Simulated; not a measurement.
# Does relaxation matter for the field gradients of Na2S with an S vacancy?

Start: a supercell of Na2S (space group Pnma) built from a Materials Project structure (computed, not necessarily an observed phase), with all atoms left at the host's positions.

```
CELL_PARAMETERS angstrom
0.00000 4.29268 8.31111
7.06397 0.00000 8.31111
7.06397 4.29268 0.00000
ATOMIC_POSITIONS crystal
Na 0.83898 0.23396 0.41102
Na 0.33898 0.73396 0.91102
Na 0.96949 0.19847 0.78051
Na 0.46949 0.69847 0.28051
Na 0.30153 0.03051 0.44847
Na 0.80153 0.53051 0.94847
Na 0.23396 0.33898 0.51604
Na 0.73396 0.83898 0.01604
Na 0.53051 0.30153 0.71949
Na 0.03051 0.80153 0.21949
Na 0.66102 0.26604 0.08898
Na 0.16102 0.76604 0.58898
Na 0.26604 0.16102 0.98396
Na 0.76604 0.66102 0.48396
Na 0.19847 0.46949 0.05153
Na 0.69847 0.96949 0.55153
S 0.55461 0.55772 0.69539
S 0.94228 0.44539 0.30772
S 0.44228 0.94539 0.80772
S 0.55772 0.05461 0.19228
S 0.05772 0.55461 0.69228
S 0.44539 0.44228 0.30461
S 0.94539 0.94228 0.80461
```

Sites (sets of like atoms) are named by element and the number of their first atom in this list.

All values are calculated (DFT, PBE, plane waves and PAW, scalar-relativistic, collinear spin, 420 eV cutoff, Γ-centred 3×3×3 k-points, Fermi–Dirac smearing 0.01 eV), not measured. Start moments as typed (μB): 0.5 0 0.5 0.5 0 0 0 0 0 0.5 0.5 0.5 0.5 0 0 0 0 0 0 0 0 0 0 by atom.

The largest force at the start is 0.14 eV/Å. Relaxing the ions at fixed cell moves them by 0.252 Å at most (atom 13, Na) and 0.107 Å rms.

| site | atom | moved (Å) | first shell before | first shell after | V_zz before (10²¹ V/m²) | η before |
| --- | --- | --- | --- | --- | --- | --- |
| Na1 | 1 | 0.112 | 3 S at 2.72–2.74 Å | 3 S at 2.74–2.76 Å | 0.95 | 0.79 |
| Na2 | 2 | 0.051 | 4 S at 2.72–2.79 Å | 4 S at 2.73–2.80 Å | -0.58 | 0.35 |
| Na3 | 3 | 0.198 | 4 S at 2.85–3.24 Å; also 8 Na at 3.26–3.53 Å | 4 S at 2.83–3.20 Å; also 7 Na at 3.19–3.54 Å | -0.42 | 0.65 |
| Na5 | 5 | 0.152 | 4 S at 2.85–3.24 Å; also 8 Na at 3.26–3.53 Å | 4 S at 2.82–3.20 Å; also 8 Na at 3.23–3.57 Å | 0.40 | 0.32 |
| Na7 | 7 | 0.048 | 4 S at 2.72–2.79 Å | 4 S at 2.73–2.78 Å | -0.60 | 0.34 |
| Na10 | 10 | 0.031 | 4 S at 2.93–3.24 Å; also 8 Na at 3.26–3.53 Å | 4 S at 2.93–3.27 Å; also 6 Na at 3.23–3.43 Å | 0.79 | 0.11 |
| Na11 | 11 | 0.111 | 3 S at 2.72–2.79 Å | 3 S at 2.76–2.86 Å; also 1 Na at 3.12 Å | -0.74 | 0.72 |
| Na13 | 13 | 0.252 | 3 S at 2.74–2.79 Å | 3 S at 2.81–2.83 Å | 0.66 | 0.39 |
| Na14 | 14 | 0.045 | 4 S at 2.72–2.79 Å | 4 S at 2.73–2.82 Å | -0.59 | 0.46 |
| Na16 | 16 | 0.081 | 5 S at 2.85–3.24 Å; also 8 Na at 3.26–3.53 Å | 5 S at 2.96–3.15 Å; also 8 Na at 3.25–3.46 Å | 0.34 | 0.16 |
| S17 | 17 | 0.030 | 9 Na at 2.72–3.24 Å | 9 Na at 2.73–3.20 Å | -1.07 | 0.87 |
| S18 | 18 | 0.019 | 9 Na at 2.72–3.24 Å | 9 Na at 2.74–3.05 Å | 0.43 | 0.32 |
| S19 | 19 | 0.088 | 9 Na at 2.72–3.24 Å | 9 Na at 2.73–3.20 Å | 0.97 | 0.39 |
| S22 | 22 | 0.033 | 9 Na at 2.72–3.24 Å | 9 Na at 2.73–3.23 Å | 0.59 | 0.92 |

Q: How do the gradients change?

A: 

```json
{"site": "Na1", "atom": "1", "V_zz after": "-0.76", "η after": "0.78", "change of V_zz": "–"}
{"site": "Na2", "atom": "2", "V_zz after": "-0.47", "η after": "0.73", "change of V_zz": "+0.11"}
{"site": "Na3", "atom": "3", "V_zz after": "-0.41", "η after": "0.95", "change of V_zz": "+0.01"}
{"site": "Na5", "atom": "5", "V_zz after": "0.51", "η after": "0.85", "change of V_zz": "+0.11"}
{"site": "Na7", "atom": "7", "V_zz after": "-0.55", "η after": "0.21", "change of V_zz": "+0.05"}
{"site": "Na10", "atom": "10", "V_zz after": "0.80", "η after": "0.14", "change of V_zz": "+0.01"}
{"site": "Na11", "atom": "11", "V_zz after": "-0.70", "η after": "0.25", "change of V_zz": "+0.04"}
{"site": "Na13", "atom": "13", "V_zz after": "-0.38", "η after": "0.38", "change of V_zz": "–"}
{"site": "Na14", "atom": "14", "V_zz after": "0.59", "η after": "0.98", "change of V_zz": "–"}
{"site": "Na16", "atom": "16", "V_zz after": "0.41", "η after": "0.22", "change of V_zz": "+0.07"}
{"site": "S17", "atom": "17", "V_zz after": "-1.02", "η after": "0.35", "change of V_zz": "+0.05"}
{"site": "S18", "atom": "18", "V_zz after": "0.42", "η after": "0.81", "change of V_zz": "-0.01"}
{"site": "S19", "atom": "19", "V_zz after": "1.20", "η after": "0.62", "change of V_zz": "+0.23"}
{"site": "S22", "atom": "22", "V_zz after": "-0.53", "η after": "0.70", "change of V_zz": "–"}
```

The largest change of V_zz along a kept axis is on S19, from 0.97 to 1.20. The whole tensor moves most on Na13, by 0.57 along its most changed direction. In per cent, |V_zz| changes by -18 to +2 on Na, -4 to +25 on S (all sites that start above 0.5, bar those whose gradient vanishes or changes sign or whose main axis turns by over 40°). Where |V_zz| stays above 0.1 and the axes keep their order, η moves most on S17, from 0.87 to 0.35. On Na11, Na7, S18, Na3, Na5, Na16 V_xx and V_yy change places (or their axes turn by over 50°), so the two values of η hide a larger change. On Na1, Na13, S22, Na14 the largest principal value lies along another axis in the second run, so the two V_zz can't be compared directly. The table leaves out 3 of the 17 sites, with |V_zz| up to 0.99; their tensors move by 0.22 at most along any direction. The statements above cover all sites. The host's own positions weren't relaxed first, so part of the change far from the defect can be the host's relaxation.

The defect repeats with the cell of 23 atoms, so it feels its images: sites between two images don't show the values beside a lone defect, and zeros or small values of η there can come from the images' arrangement. Na and S carry a gradient in the pure host already, so the values there aren't the defect's effect alone. The start moments die out, and the run ends without spin.
Before: With a gap of 1.0 eV on this mesh, small gradients can still move by 0.1 × 10²¹ V/m² or more as the k-mesh gets denser. The neighbours have not yet relaxed around the defect (largest force 0.14 eV/Å), so a real crystal will differ.
After: With a gap of 0.9 eV on this mesh, small gradients can still move by 0.1 × 10²¹ V/m² or more as the k-mesh gets denser.

Time and hardware: of two timed runs behind this (inputs of 23 atoms), the shorter took 69 s of wall time and the longer 2 min, on 4 threads of Intel Xeon 6975P-C (Granite Rapids). Launch command: `dft run input.yaml --threads 4 --pin off --max-ram 8192MiB --backend cpu --events-out ev --progress --plain --runs-dir out`. The machines were shared, so the times are rough. The program was a development build.
